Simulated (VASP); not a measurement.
Wanted: the native input for a VASP 6.6.1 run.

- Task: relaxation of cell and atoms
- Functional: r2SCAN
- Potentials or basis: VASP PAW PBE potentials, release 64 (Zn, P, Si)
- Cutoff: 600 eV
- k mesh: 7 × 7 × 7
- Occupations: gaussian, width 0.05 eV
- Spin: no spin polarisation
- Further INCAR settings: ALGO = Normal; EDIFF = 1e-06; IBRION = 2; EDIFFG = -0.01; NSW = 60; ISIF = 3

The structure of ZnSiP2 lies in POSCAR:

```
ZnSiP2
1.0
   -2.6867032364      2.6867032364      5.2300306318
    2.6867032364     -2.6867032364      5.2300306318
    2.6867032364      2.6867032364     -5.2300306318
Zn P Si
2 4 2
Direct
    0.7500000000      0.2500000000      0.5000000000
    0.0000000000      0.0000000000      0.0000000000
    0.1423012000      0.6250000000      0.0173012000
    0.6076988000      0.1250000000      0.9826988000
    0.8750000000      0.8576988000      0.4826988000
    0.3750000000      0.3923012000      0.5173012000
    0.2500000000      0.7500000000      0.5000000000
    0.5000000000      0.5000000000      0.0000000000
```

The cell is a database's computed one.

The input as run:

INCAR

```
ALGO = Normal
EDIFF = 1E-6
EDIFFG = -0.01
ENCUT = 600
IBRION = 2
ISIF = 3
ISMEAR = 0
LASPH = T
LCHARG = F
LMIXTAU = T
LREAL = F
LWAVE = F
METAGGA = R2SCAN
NELM = 100
NSW = 60
PREC = Accurate
SIGMA = 0.05
```

KPOINTS

```
k-points
0
Gamma
  7 7 7
```

Potentials or basis: VASP PAW PBE potentials, release 64 (Zn, P, Si).

The run is started by

```console
$ cat potpaw_PBE.64/Zn/POTCAR potpaw_PBE.64/P/POTCAR potpaw_PBE.64/Si/POTCAR > POTCAR
$ mpirun -np 1 vasp_std > vasp.out
```

Results of the run:

```yaml
Pressure_after_relaxing: 0.0 GPa
Band_gap_on_the_k_mesh: 1.57 eV, direct
```

Caveat: the relaxation stopped at its first step, so nothing moved; the PAW data sets were made with another functional, which shifts forces and pressure a little; an odd mesh through Γ misses points on the zone boundary, where band edges often lie.

Run time: 19 min on 1 thread of Intel(R) Xeon(R) Platinum 8488C (Sapphire Rapids) (shared host), peak memory 0.55 GiB.
